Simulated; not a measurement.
Space group C2/c (No. 15). a = 8.985 Å, b = 4.638 Å, c = 8.892 Å, α = 90.00°, β = 117.87°, γ = 90.00°
| atom | site | symmetry | x | y | z |
| --- | --- | --- | --- | --- | --- |
| Ba | 4e | 2 | 0.0000 | 0.1405 | 0.7500 |
| S | 8f | 1 | 0.6582 | 0.8569 | 0.5221 |

Equation of state of this BaS2 structure (not necessarily the ground state), with shape and atoms relaxed at each volume where symmetry leaves them free. Method: DFT LDA, scalar-relativistic, plane waves, PAW.

Cutoff 420 eV; k points 8×8×4 on the computed 6-atom cell (Γ-centred); Gaussian smearing, width 0.02 eV; no spin polarisation.

```csv
V (Å³/atom),E − E(largest V) (meV/atom),P (GPa),gap on mesh (eV)
25.662,2.33,2.91,1.39
26.481,-8.78,1.43,1.34
27.300,-12.33,0.00,1.36
28.119,-9.07,-1.23,1.38
28.938,0.00,-2.28,1.40
```

**Question.** Fit a third-order Birch–Murnaghan equation to E(V).

**Answer.** V0 = 27.30 Å³/atom, B0 = 44 GPa, B0' = 3.3.

Spin-orbit coupling is left out, which matters for the bands of heavy elements.

The gaps are read on the mesh, which can miss the band edges, so they can be too wide.

Wall times with 6 atoms in the input, where recorded: LDA fixed-volume relaxation (4 runs), 60 s to 2 min each; LDA cell relaxation, 1.9 min. They ran on one thread of Arm Neoverse V2. This isn't a like-for-like benchmark. The hosts were shared with other jobs. The program was a development build.
